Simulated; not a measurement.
**Straining InP3**

These are results of an electronic-structure code, DFT PBEsol, scalar-relativistic, plane waves, PAW, not measurements. (420 eV cutoff, 6×6×6 k-mesh, Gaussian smearing of 0.10 eV, no spin polarisation)

The relaxed crystal:

```yaml
crystal:
  lattice:
    - [3.71499, 2.14485, 3.27938]
    - [-3.71499, 2.14485, 3.27938]
    - [0.00000, -4.28970, 3.27938]
  atoms:
    - { symbol: In, position: [0.27328, 0.27328, 0.27328] }
    - { symbol: In, position: [0.72672, 0.72672, 0.72672] }
    - { symbol: P, position: [0.79471, 0.24119, 0.79471] }
    - { symbol: P, position: [0.79471, 0.79471, 0.24119] }
    - { symbol: P, position: [0.24119, 0.79471, 0.79471] }
    - { symbol: P, position: [0.20529, 0.75881, 0.20529] }
    - { symbol: P, position: [0.75881, 0.20529, 0.20529] }
    - { symbol: P, position: [0.20529, 0.20529, 0.75881] }
```

Deformation: biaxial strain in the a-b plane, with the length and tilt of c and the atoms relaxed, all within the symmetry that the strain leaves. Energies are extrapolated to zero smearing. Stress is positive in compression, on the Cartesian axes of the cell above.

| strain (%) | ΔE (meV/atom) | a (Å) | b (Å) | c (Å) | σxx (GPa) | σyy (GPa) | σzz (GPa) | σyz (GPa) | σxz (GPa) | σxy (GPa) |
| --- | --- | --- | --- | --- | --- | --- | --- | --- | --- | --- |
| -4.0 | ? | 5.184 | 5.184 | ? | ? | ? | ? | ? | ? | ? |
| -2.0 | ? | 5.292 | 5.292 | ? | ? | ? | ? | ? | ? | ? |
| +0.0 | 0.0 | 5.400 | 5.400 | 5.400 | 0.01 | 0.01 | 0.00 | 0.00 | 0.00 | 0.00 |
| +2.0 | 4.9 | 5.508 | 5.508 | 5.308 | -2.57 | -0.41 | -0.95 | -0.62 | 0.00 | 0.00 |
| +4.0 | 19.0 | 5.616 | 5.616 | 5.229 | -5.00 | -0.75 | -1.74 | -1.14 | 0.00 | 0.00 |

Fill in the row at -4.0 %.

ΔE 19.3 meV/atom; c 5.632 Å; σxx 5.19 GPa; σyy 0.87 GPa; σzz 2.01 GPa; σyz 1.32 GPa; σxz 0.00 GPa; σxy 0.00 GPa.

Fill in the row at -2.0 %.

ΔE 5.1 meV/atom; c 5.515 Å; σxx 2.54 GPa; σyy 0.42 GPa; σzz 0.97 GPa; σyz 0.63 GPa; σxz 0.00 GPa; σxy 0.00 GPa.

Cost: 5 runs of about 23 core-minutes in all, on Arm Neoverse N1 (shared hosts).